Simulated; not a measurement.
# Li6TeO6, one structure, two calculations

Cell: a COD entry, its atoms then relaxed with PBE in this cell.

Space group R-3:H (No. 148); a = 7.9199, c = 6.9644 Å, γ = 120.00°.

| site | Wyckoff | site symmetry | x | y | z |
| --- | --- | --- | --- | --- | --- |
| Li | 18f | 1 | 0.2667 | 0.2361 | 0.3252 |
| Te | 3a | -3. | 0.0000 | 0.0000 | 0.0000 |
| O | 18f | 1 | 0.4411 | 0.1703 | 0.4947 |

One atom of each set is listed; the run and its k-mesh use a cell of 13 atoms with edges of 5.13, 5.13, 5.13 Å.

First run. Computed with an electronic-structure code: DFT, PBE, plane waves and PAW, scalar-relativistic, 420 eV cutoff, Γ-centred 5×5×5 k-points, Fermi–Dirac smearing 0.02 eV.

```tsv
site	V_zz (10²¹ V/m²)	η
Li	-0.17	0.25
Te	0.73	0.00
O	10.68	0.09
```

Second run. The same atoms and settings, except that the functional is r2SCAN and the cutoff is 500 eV.

Question: Given the first result, estimate the second.

Answer: 

```
site   V_zz     η  change of V_zz
  Li  -0.17  0.25            0.00
  Te   0.86  0.00           +0.13
   O  10.97  0.10           +0.29
```

The largest change of V_zz is on O, from 10.68 to 10.97. In per cent, |V_zz| changes by +18 on Te, +3 on O (all sites that start above 0.5).

Without spin–orbit coupling the gradients at and beside Te can be off by some per cent, at some sites by more. With these PAW files V_zz is typically within 2 to 3 % of all-electron values, but misses above 10 % occur on Li.
For the second run: The largest force is 0.5 eV/Å, so the atoms aren't at the calculated equilibrium and relaxing them would move these values.

Cost: of two timed runs behind this (inputs of 13 atoms), the shorter took 22 s of wall time and the longer 44 s, on one thread of Intel Xeon Platinum 8488C (Sapphire Rapids). Launch command: `dft run input.yaml --threads 1 --pin off --max-ram 2560MiB --backend cpu --events-out ev --progress --plain --runs-dir out`. The hosts were shared with other jobs. The program was a development build.
